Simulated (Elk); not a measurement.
# Bands of ZrC

```
CELL_PARAMETERS angstrom
3.39148 0.00000 0.00000
-1.69574 2.93710 0.00000
0.00000 0.00000 5.29005
ATOMIC_POSITIONS crystal
Zr 0.33333 0.66667 0.25000
Zr 0.66667 0.33333 0.75000
C 0.00000 0.00000 0.00000
C 0.00000 0.00000 0.50000
```

Atom numbers follow the list: Zr1, Zr2, C3, C4.

The conventional cell has a = 3.391 Å, b = 3.391 Å, c = 5.290 Å, α = 90.00°, β = 90.00°, γ = 120.00°. Zr (atom 1) has 6 C at 2.36 Å as nearest neighbours. Around C (atom 3) lie 6 Zr at 2.36 Å and 2 C at 2.65 Å.

The cell is the one relaxed in the Materials Project (mp-1014307), not relaxed further here; entries there can be hypothetical.

The calculation used Elk 11.2.3 with local patches, DFT, PBE, all-electron APW+lo, Dirac cores, scalar-relativistic bands.

Settings: a Γ-centred 10×10×6 k mesh, Fermi–Dirac smearing of 0.0816 eV, R·Kmax = 8 on the mean sphere radius, lmax = 10, no spin polarisation; no run of a second program bears this one out, and levels, gaps and moments can depend on Elk's basis and start.

Points in fractions of the reciprocal vectors of this cell: Γ (0, 0, 0), M (0.5, 0, 0), K (0.333, 0.333, 0), A (0, 0, 0.5), L (0.5, 0, 0.5), H (0.333, 0.333, 0.5). The path joins them by straight lines in the order Γ–M–K–Γ–A–L–H–A–L; legs that retrace an earlier one aren't tabulated. Energies are in eV from the Fermi level.

(1) Metal or insulator at this level of theory?

(2) Tabulate bands 12 to 19, counted from the lowest band of the run, along the path.

Results:

(1) No gap opens: metallic or semimetallic.

(2) 
| k (1/Å) | point | band 12 | band 13 | band 14 | band 15 | band 16 | band 17 | band 18 | band 19 |
| --- | --- | --- | --- | --- | --- | --- | --- | --- | --- |
| 0.00 | Γ | -2.96 | -2.96 | -1.25 | -1.25 | 0.82 | 1.11 | 1.11 | 1.51 |
| 0.14 |  | -3.13 | -2.89 | -1.43 | -1.38 | 0.72 | 0.96 | 1.21 | 1.33 |
| 0.29 |  | -3.52 | -2.68 | -1.83 | -1.70 | 0.02 | 1.20 | 1.31 | 1.50 |
| 0.43 |  | -3.95 | -2.36 | -2.28 | -2.09 | -0.61 | 1.19 | 1.78 | 1.97 |
| 0.57 |  | -4.16 | -2.68 | -2.44 | -1.97 | -1.09 | 1.24 | 2.33 | 2.59 |
| 0.71 |  | -4.01 | -3.00 | -2.71 | -1.55 | -1.39 | 1.29 | 2.92 | 3.29 |
| 0.86 |  | -3.77 | -3.22 | -2.89 | -1.54 | -1.19 | 1.33 | 3.51 | 3.97 |
| 1.00 |  | -3.62 | -3.33 | -2.99 | -1.62 | -0.97 | 1.35 | 3.91 | 4.05 |
| 1.07 | M | -3.60 | -3.35 | -3.00 | -1.62 | -0.95 | 1.36 | 3.94 | 4.11 |
| 1.14 |  | -3.61 | -3.35 | -3.00 | -1.66 | -0.92 | 1.31 | 3.81 | 4.03 |
| 1.28 |  | -3.64 | -3.38 | -3.03 | -1.93 | -0.71 | 1.02 | 3.16 | 3.92 |
| 1.41 |  | -3.70 | -3.40 | -3.10 | -2.38 | -0.33 | 0.69 | 2.43 | 3.85 |
| 1.55 |  | -3.76 | -3.38 | -3.20 | -2.94 | 0.22 | 0.46 | 1.67 | 3.90 |
| 1.69 | K | -3.51 | -3.51 | -3.31 | -3.31 | 0.39 | 0.91 | 0.91 | 4.14 |
| 1.82 |  | -4.01 | -3.39 | -3.17 | -2.92 | 0.20 | 0.45 | 1.69 | 3.75 |
| 1.96 |  | -4.19 | -3.40 | -2.98 | -2.39 | -0.40 | 0.58 | 2.50 | 3.29 |
| 2.10 |  | -4.37 | -3.31 | -2.75 | -2.04 | -0.86 | 0.74 | 2.81 | 3.28 |
| 2.24 |  | -4.51 | -3.09 | -2.50 | -1.92 | -1.09 | 0.88 | 2.35 | 3.44 |
| 2.37 |  | -4.29 | -2.75 | -2.23 | -2.10 | -0.96 | 0.99 | 1.94 | 2.73 |
| 2.51 |  | -3.92 | -2.42 | -2.32 | -1.93 | -0.52 | 1.07 | 1.57 | 2.04 |
| 2.65 |  | -3.49 | -2.70 | -1.83 | -1.63 | 0.08 | 1.17 | 1.23 | 1.51 |
| 2.79 |  | -3.12 | -2.89 | -1.42 | -1.36 | 0.74 | 0.94 | 1.21 | 1.34 |
| 2.92 | Γ | -2.96 | -2.96 | -1.25 | -1.25 | 0.82 | 1.11 | 1.11 | 1.51 |
| 3.05 |  | -2.95 | -2.95 | -1.41 | -1.41 | 0.44 | 1.37 | 1.37 | 1.63 |
| 3.19 |  | -2.91 | -2.91 | -1.77 | -1.77 | -0.39 | 1.97 | 1.97 | 1.98 |
| 3.32 |  | -2.83 | -2.83 | -2.14 | -2.14 | -1.36 | 2.50 | 2.50 | 2.70 |
| 3.45 |  | -2.68 | -2.68 | -2.45 | -2.45 | -2.35 | 3.07 | 3.07 | 3.25 |
| 3.52 | A | -2.84 | -2.57 | -2.57 | -2.57 | -2.57 | 3.26 | 3.26 | 3.26 |
| 3.59 |  | -2.86 | -2.57 | -2.57 | -2.57 | -2.57 | 3.16 | 3.16 | 3.23 |
| 3.73 |  | -2.97 | -2.59 | -2.59 | -2.51 | -2.51 | 2.58 | 2.58 | 3.06 |
| 3.87 |  | -3.13 | -2.64 | -2.64 | -2.43 | -2.43 | 1.92 | 1.92 | 2.91 |
| 4.02 |  | -3.31 | -2.68 | -2.68 | -2.35 | -2.35 | 1.39 | 1.39 | 2.92 |
| 4.16 |  | -3.47 | -2.73 | -2.73 | -2.29 | -2.29 | 1.10 | 1.10 | 3.11 |
| 4.30 |  | -3.61 | -2.78 | -2.78 | -2.27 | -2.27 | 1.08 | 1.08 | 3.43 |
| 4.44 |  | -3.69 | -2.84 | -2.84 | -2.26 | -2.26 | 1.22 | 1.22 | 3.75 |
| 4.59 | L | -3.71 | -2.86 | -2.86 | -2.26 | -2.26 | 1.32 | 1.32 | 3.89 |
| 4.72 |  | -3.85 | -2.81 | -2.81 | -2.18 | -2.18 | 1.28 | 1.28 | 3.97 |
| 4.86 |  | -4.13 | -2.65 | -2.65 | -2.05 | -2.05 | 1.25 | 1.25 | 3.81 |
| 5.00 |  | -4.40 | -2.45 | -2.45 | -2.00 | -2.00 | 1.35 | 1.35 | 3.38 |
| 5.13 |  | -4.55 | -2.34 | -2.34 | -1.98 | -1.98 | 1.56 | 1.56 | 2.96 |
| 5.20 | H | -4.57 | -2.33 | -2.33 | -1.98 | -1.98 | 1.61 | 1.61 | 2.89 |
| 5.27 |  | -4.55 | -2.33 | -2.33 | -1.99 | -1.99 | 1.55 | 1.55 | 2.97 |
| 5.41 |  | -4.41 | -2.36 | -2.36 | -2.06 | -2.06 | 1.22 | 1.22 | 3.48 |
| 5.55 |  | -4.17 | -2.45 | -2.45 | -2.11 | -2.11 | 0.90 | 0.90 | 4.03 |
| 5.68 |  | -3.87 | -2.62 | -2.62 | -2.10 | -2.10 | 0.76 | 0.76 | 4.26 |
| 5.82 |  | -3.55 | -2.76 | -2.76 | -2.13 | -2.13 | 0.90 | 0.90 | 3.65 |
| 5.96 |  | -3.28 | -2.79 | -2.79 | -2.24 | -2.24 | 1.32 | 1.32 | 3.17 |
| 6.10 |  | -3.10 | -2.70 | -2.70 | -2.38 | -2.38 | 1.94 | 1.94 | 2.97 |
| 6.23 |  | -2.96 | -2.61 | -2.61 | -2.50 | -2.50 | 2.62 | 2.62 | 3.04 |
| 6.37 |  | -2.86 | -2.57 | -2.57 | -2.57 | -2.57 | 3.17 | 3.17 | 3.23 |
| 6.44 | A | -2.84 | -2.57 | -2.57 | -2.57 | -2.57 | 3.26 | 3.26 | 3.26 |

Timing: the Elk run behind this (4 atoms in its input) took 2.4 min on one thread of Intel Xeon Platinum 8488C (Sapphire Rapids). Command: `OMP_NUM_THREADS=1 elk`. The host was shared with other jobs, which can slow a run.
